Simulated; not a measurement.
# How well defined is a computed U? Th$_{3}$B$_{2}$C$_{3}$ by linear response

```xyz
8
Lattice="3.7175 0.0000 -0.0061 0.0000 3.7907 0.0000 -1.5714 0.0000 9.1146" Properties=species:S:1:pos:R:3 pbc="T T T"
B     2.2985    0.0000    5.0948
B    -0.1524    0.0000    4.0137
C     1.8588    1.8954   -0.0031
C     2.1424    0.0000    6.5934
C     0.0038    0.0000    2.5150
Th    0.0000    0.0000    0.0000
Th    0.3034    1.8954    6.3584
Th    1.8428    1.8954    2.7500
```

Plane waves and PAW, scalar-relativistic (no spin–orbit coupling), 8×6×4 k-mesh, space group P2/m; spin: none. U acts on the Th 5f shell and is computed by perturbation theory on the q mesh given, once or until it repeats.

Question: What U results, and how much does the protocol matter?

Answer: 
| functional | mode | start | q mesh | projectors | cutoff (eV) | U (eV) | occupation in the last response cycle | gap with U |
| --- | --- | --- | --- | --- | --- | --- | --- | --- |
| PBE | one shot | U = 0 | 2×2×1 | all electron orthogonalised atomic | 420 | Th 5f: 2.31, Th 5f: 2.34 | Th 5f: 0.57, Th 5f: 0.54 | zero (metallic on this mesh) |
| PBE | self-consistent | U = 0 | 2×2×1 | all electron orthogonalised atomic | 420 | Th 5f: 2.14, Th 5f: 2.13 | Th 5f: 0.46, Th 5f: 0.43 | zero (metallic on this mesh) |
| r2SCAN | one shot | U = 0 | 2×2×1 | all electron orthogonalised atomic | 500 | Th 5f: 2.32, Th 5f: 2.32 | Th 5f: 0.56, Th 5f: 0.53 | zero (metallic on this mesh) |
| PBE | one shot | U = 0 | 2×2×1 | atomic | 420 | Th 5f: 1.22, Th 5f: 1.25 | Th 5f: 1.16, Th 5f: 1.11 | zero (metallic on this mesh) |

U is the difference of the inverse responses of the shell's occupation to a shift of its level, χ0⁻¹ − χ⁻¹. For the run that gives 1.22 eV: 1/(-0.368) − 1/(-0.2532) = -2.72 + 3.95 = 1.23 eV (rounding, and the run's inverting the responses of all sites together, shift the last digit). χ0 is the response at fixed potentials; the self-consistent χ is smaller in size, because the electrons' repulsion opposes the change. With all else alike, changing the projectors from all electron orthogonalised atomic to atomic moves U on Th 5f (first site) by -1.09 eV; changing the mode from one shot to self-consistent moves U on Th 5f (first site) by -0.17 eV. The values for Th 5f spread over 1.1 eV, so a U holds for its own projectors and protocol alone. Of 5 runs of this kind 1 is left out: 1 repeats the settings of a row above.

Caveats: filled bands differ between k-points; the q mesh wasn't varied; the structure was taken from the Materials Project database, whose cells are computed, and wasn't matched to a measured crystal.

Time and hardware: 4 timed runs behind this (inputs of 8 atoms) took 75 s to 4.9 min of wall time each, on 8 threads of Arm Neoverse V2. Launch command: `dft run input.yaml --threads 8 --pin off --max-ram 12288MiB --backend cpu --events-out ev --progress --plain --runs-dir out`. The hosts were shared, and the program was a development build.
